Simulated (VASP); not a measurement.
Wanted: the native input for a VASP 6.6.1 run.

| Item | Value |
| --- | --- |
| Task | band structure |
| Functional | RPBE |
| Dispersion | D3 |
| Potentials or basis | VASP PAW PBE potentials, release 64 (I, Cd) |
| Cutoff | 520 eV |
| k mesh | 7 × 7 × 4 |
| Occupations | gaussian, width 0.1 eV |
| Spin | collinear spin, random start |
| Starting moments | [-0.35, -0.6, 0.0] μB |
| Further INCAR settings | ALGO = Normal; EDIFF = 1e-07; NBANDS = 24 |

The structure of CdI2 lies in POSCAR:

```
CdI2
1.0
    4.2440000000      0.0000000000      0.0000000000
   -2.1220000000      3.6754118137      0.0000000000
    0.0000000000      0.0000000000      6.8590000000
I Cd
2 1
Direct
    0.6666666667      0.3333333333      0.7508000000
    0.3333333333      0.6666666667      0.2492000000
    0.0000000000      0.0000000000      0.0000000000
```

The input as run:

INCAR

```
SYSTEM = CdI2
PREC = Accurate ; ENCUT = 520
EDIFF = 1E-7 ; ISMEAR = 0
SIGMA = 0.1 ; LREAL = .False.
LASPH = .True. ; NELM = 100
ALGO = Normal ; ISIF = 2
LWAVE = .False. ; LCHARG = .False.
ISPIN = 2 ; MAGMOM = -0.35 -0.6 0
LORBIT = 11 ; GGA = RP
IVDW = 11 ; NBANDS = 24
```

KPOINTS

```
Automatic mesh
0
Gamma
  7 7 4
  0 0 0
```

KPOINTS_OPT

```
path GMKGALHA,LM,KH
20
line-mode
reciprocal
 0.0000000000  0.0000000000  0.0000000000  G
 0.5000000000  0.0000000000  0.0000000000  M

 0.5000000000  0.0000000000  0.0000000000  M
 0.3333333333  0.3333333333  0.0000000000  K

 0.3333333333  0.3333333333  0.0000000000  K
 0.0000000000  0.0000000000  0.0000000000  G

 0.0000000000  0.0000000000  0.0000000000  G
 0.0000000000  0.0000000000  0.5000000000  A

 0.0000000000  0.0000000000  0.5000000000  A
 0.5000000000  0.0000000000  0.5000000000  L

 0.5000000000  0.0000000000  0.5000000000  L
 0.3333333333  0.3333333333  0.5000000000  H

 0.3333333333  0.3333333333  0.5000000000  H
 0.0000000000  0.0000000000  0.5000000000  A

 0.5000000000  0.0000000000  0.5000000000  L
 0.5000000000  0.0000000000  0.0000000000  M

 0.3333333333  0.3333333333  0.0000000000  K
 0.3333333333  0.3333333333  0.5000000000  H
```

Potentials or basis: VASP PAW PBE potentials, release 64 (I, Cd).

Command:

```sh
$ cat potpaw_PBE.64/I/POTCAR potpaw_PBE.64/Cd/POTCAR > POTCAR
$ mpirun -np 1 vasp_std > vasp.out
```

It gave:

* Pressure: 1.8 GPa
* Largest force: 0.325 eV/Å
* Band gap on the k mesh: 2.52 eV, indirect (least direct gap 2.78 eV)
* Band gap along the path: 2.50 eV, indirect (least direct gap 2.78 eV)
* Net moment: 0.00 μB per cell
* Valence electrons inside the program's atomic spheres: I 4.33; Cd 10.20
* Dispersion energy per atom: -0.381 eV

Caveat: the PAW data sets were made with another functional, which shifts forces and pressure a little; spin-orbit coupling is left out, which moves the levels of the heavy elements.

Run time: 15 min on 1 thread of Intel(R) Xeon(R) Platinum 8375C CPU @ 2.90GHz (Ice Lake) (shared host), peak memory 0.39 GiB.
